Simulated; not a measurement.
Computed with an electronic-structure code, DFT PBE, scalar-relativistic, plane waves, PAW. All cells share a 420 eV cutoff and Γ-centred k meshes spaced at most about 0.3 Å⁻¹ (about 0.25 or finer for metals, 2π included). No spin polarisation.

Each guess is relaxed in cell and atoms at zero pressure, on a coarse mesh first where it starts far from rest and then on a converged one. The steps can't lower the symmetry of the start, but it can rise. Energies are static (0 K, no zero-point motion).

Two unrelaxed guesses for SiS2:

A.

```cif
data_structure
_symmetry_space_group_name_H-M 'I-4'
_symmetry_Int_Tables_number 82
_cell_length_a 6.1195
_cell_length_b 6.1195
_cell_length_c 8.6543
_cell_angle_alpha 90.000
_cell_angle_beta 90.000
_cell_angle_gamma 90.000
_cell_volume 324.09
loop_
_atom_site_label
_atom_site_type_symbol
_atom_site_symmetry_multiplicity
_atom_site_Wyckoff_symbol
_atom_site_fract_x
_atom_site_fract_y
_atom_site_fract_z
_atom_site_occupancy
Si1 Si 2 a 0.00000 0.00000 0.00000 1
Si2 Si 2 c 0.00000 0.50000 0.25000 1
S1 S 8 g 0.04219 0.24134 0.09839 1
```

B.

```cif
data_structure
_symmetry_space_group_name_H-M 'Immm'
_symmetry_Int_Tables_number 71
_cell_length_a 3.1957
_cell_length_b 4.1822
_cell_length_c 9.2659
_cell_angle_alpha 90.000
_cell_angle_beta 90.000
_cell_angle_gamma 90.000
_cell_volume 123.84
loop_
_atom_site_label
_atom_site_type_symbol
_atom_site_symmetry_multiplicity
_atom_site_Wyckoff_symbol
_atom_site_fract_x
_atom_site_fract_y
_atom_site_fract_z
_atom_site_occupancy
Si1 Si 2 a 0.00000 0.00000 0.00000 1
S1 S 4 i 0.00000 0.00000 0.66100 1
```

Question: Which guess leads to the lower structure, and by how much?

Answer: A ends lower, by 1.00 eV/atom. A: I-4 at 27.0 Å³/atom → I-42d at 23.2 Å³/atom; B: Immm at 20.6 Å³/atom → I4/mmm at 21.9 Å³/atom. Counting S atoms around Si (those within 1.25 times the shortest such distance or 1.15 times the sum of covalent radii; the shortest distance is added where it is long for a bond), the end of A has Si 4 and the end of B has Si 8 from 2.7 Å. The end of B holds S–S pairs (shortest 2.10 Å); in the end of A the shortest S–S distance is 3.41 Å. End of A. Conventional cell: a = 5.656 Å, c = 8.704 Å. Around Si lie 4 S at 2.15 Å; S has 2 Si at 2.15 Å. End of B. Conventional cell: a = 3.575 Å, c = 10.292 Å. Around Si lie 8 S at 2.74 Å; around S lie 1 S at 2.10 Å and 4 Si at 2.74 Å.

Ends held by symmetry can be saddle points. Neither end is the lowest form computed: that has space group Ibam (No. 72), is reached from a cell as deposited in COD and lies 51 meV/atom below the better end. No dispersion correction is applied, so the spacing and binding between layers, chains or molecules are poorly described (I4/mmm), and this can change margins and order among such cells. Some types were kept out of the candidates beforehand, so the set may lack a known form.
